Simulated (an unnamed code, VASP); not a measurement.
## Cu3SbS4: VASP beside the unnamed code

INCAR

```
PREC = Accurate
ENCUT = 520
EDIFF = 1E-6
ISMEAR = -1
SIGMA = 0.05
LREAL = F
LASPH = T
NELM = 60
ALGO = Fast
ISIF = 2
LWAVE = F
LCHARG = F
GGA = PE
IBRION = 2
NSW = 40
EDIFFG = -0.005
```

The input KPOINTS:

```
Automatic mesh
0
Gamma
  5 5 5
```

The input POSCAR:

```
Cu3SbS4
1.0
   -2.7494610000      2.7494610000      5.3816500000
    2.7494610000     -2.7494610000      5.3816500000
    2.7494610000      2.7494610000     -5.3816500000
Sb Cu S
1 3 4
Direct
    0.0000000000      0.0000000000      0.0000000000
    0.5000000000      0.5000000000      0.0000000000
    0.7500000000      0.2500000000      0.5000000000
    0.2500000000      0.7500000000      0.5000000000
    0.8746900000      0.3831500000      0.0000000000
    0.1253100000      0.1253100000      0.5084600000
    0.3831500000      0.8746900000      0.0000000000
    0.6168500000      0.6168500000      0.4915400000
```

The input input.yaml:

```yaml
crystal:
  lattice:
    - [-2.749461, 2.749461, 5.38165]
    - [2.749461, -2.749461, 5.38165]
    - [2.749461, 2.749461, -5.38165]
  atoms:
    - { symbol: Sb, position: [0.0, 0.0, 0.0] }
    - { symbol: Cu, position: [0.5, 0.5, 0.0] }
    - { symbol: Cu, position: [0.75, 0.25, 0.5] }
    - { symbol: Cu, position: [0.25, 0.75, 0.5] }
    - { symbol: S, position: [0.87469, 0.38315, 0.0] }
    - { symbol: S, position: [0.12531, 0.12531, 0.50846] }
    - { symbol: S, position: [0.38315, 0.87469, 0.0] }
    - { symbol: S, position: [0.61685, 0.61685, 0.49154] }
hamiltonian:
  xc: pbe
  pseudopotentials: { kind: paw }
kpoints:
  mp_grid: { grid: [5, 5, 5] }
scf:
  occupations: { method: fermi_dirac, width: 0.05 }
output:
  forces: true
  stress: true
  eigenvalues: true
  write_density: true
  write_potential: true
  elf: true
  volumetric_format: npy
relax:
  f_tol: 0.01
  max_steps: 40
```

Change from the starting cell: strain = 0.02.

Alike in both runs: task relaxation of the atoms; functional PBE; k mesh 5 × 5 × 5; occupations fermi-dirac, width 0.05 eV; no spin polarisation.

|  | VASP | unnamed code |
| --- | --- | --- |
| version | VASP 6.6.1 | unnamed code |
| potentials or method | VASP PAW PBE potentials, release 64 (Sb, Cu, S) | unnamed-code PAW |
| plane-wave cutoff (eV) | 520 | 420 |
| valence electrons in the cell | 62 | 96 |

```tsv
	VASP	unnamed code	unnamed code less VASP
gap on the k mesh at the Fermi level, each at its own relaxed structure (eV)	none	none	-
energy change over the relaxation (meV/atom)	-13	-15	-2.3
```

A gap of «none» marks a metal or a gap that the smearing closes. The two sets of potentials don't hold the same shells in valence.

Caveats: the run has no spin polarisation. Spin-orbit coupling is left out, which matters for the levels of Sb.

Cost of the runs:

|  | VASP | unnamed code |
| --- | --- | --- |
| wall time | not given | 31 s |
| run on | 1 core | 4 threads |
| processor | Intel Xeon Platinum 8488C (Sapphire Rapids) | Arm Neoverse V1 |
| launch command | `mpirun -np 1 vasp_std > vasp.out` | `dft run input.yaml --threads 4 --pin off --max-ram 11264MiB --backend cpu --events-out ev --progress --plain --runs-dir out` |

Each time is that of a single run on a host shared with other jobs, which can slow it. The unnamed code's time covers its whole relaxation, of 5 steps. The unnamed code was a development build. These times show the scale of the cost.
